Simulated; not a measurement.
MnGaGe:

```
CELL_PARAMETERS angstrom
3.94596 0.00000 0.00000
0.00000 3.94596 0.00000
0.00000 0.00000 5.91088
ATOMIC_POSITIONS crystal
Ge 0.50000 0.00000 0.71905
Ge 0.00000 0.50000 0.28095
Ga 0.50000 0.00000 0.29623
Ga 0.00000 0.50000 0.70377
Mn 0.50000 0.50000 0.00000
Mn 0.00000 0.00000 0.00000
```

The cell is a database's computed one.

Alike in all runs: program unnamed; functional PBEsol; potentials or basis built-in PAW; cutoff 420 eV (not typed: the program's choice for these potentials); k mesh 6 × 6 × 4; occupations fermi-dirac, width 0.05 eV.

**Question.** Only the start or the spin constraint differs. Which run ends lowest in energy?
A. collinear spin, program default start; fixed moment 0
B. collinear spin, ferromagnetic start of up to 2 μB; fixed moment 4
C. collinear spin, ferromagnetic start of up to 4 μB; fixed moment 8
D. collinear spin, ferromagnetic start of up to 1 μB; fixed moment 2
E. collinear spin, ferromagnetic start of up to 5 μB; fixed moment 10
F. collinear spin, ferromagnetic start of up to 3 μB; fixed moment 6

**Answer.** B.

```tsv
start	free energy over the lowest (meV/atom)	net moment (μB)	site or absolute moments (μB)	gap
collinear spin, ferromagnetic start of up to 2 μB; fixed moment 4	0.0	4.00	Ge -0.06; Ga -0.03; Mn +2.06	-
collinear spin, ferromagnetic start of up to 5 μB; fixed moment 10	630.0	10.00	Ge +0.20; Ga +0.19; Mn +3.84	-
collinear spin, program default start; fixed moment 0	128.0	0.00	-	-
collinear spin, ferromagnetic start of up to 1 μB; fixed moment 2	70.3	2.00	Ge -0.06; Ga -0.04; Mn +1.16	-
collinear spin, ferromagnetic start of up to 3 μB; fixed moment 6	59.5	6.00	Ge -0.04; Ga -0.00; Mn +2.89	-
collinear spin, ferromagnetic start of up to 4 μB; fixed moment 8	246.9	8.00	Ge +0.06; Ga +0.07; Mn +3.44	-
collinear spin, ferromagnetic start of up to 8 μB; fixed moment 16	2897.8	16.00	Ge +0.71; Ga +0.57; Mn +4.60	-
collinear spin, ferromagnetic start of up to 6 μB; fixed moment 12	1209.4	12.00	Ge +0.39; Ga +0.31; Mn +4.13	-
```

All polarised runs hold their moment fixed, so the table maps the energy against it. A still lower state may exist.

Caveats: the total moment is fixed, so each spin has its own Fermi level; forces of over 1 eV/Å show positions far from the minimum, so gaps and moduli don't describe the material at rest (some runs).

Time and hardware: 8 timed runs behind this (PBEsol single point; inputs of 6 atoms) took 9.7 to 21 s of wall time each (median 14 s), on 2 threads of Arm Neoverse V2. Launch command: `dft run input.yaml --threads 2 --pin off --max-ram 5632MiB --backend cpu --events-out ev --progress --plain --runs-dir out`. The hosts were shared, so the times are rough. The program was a development build.
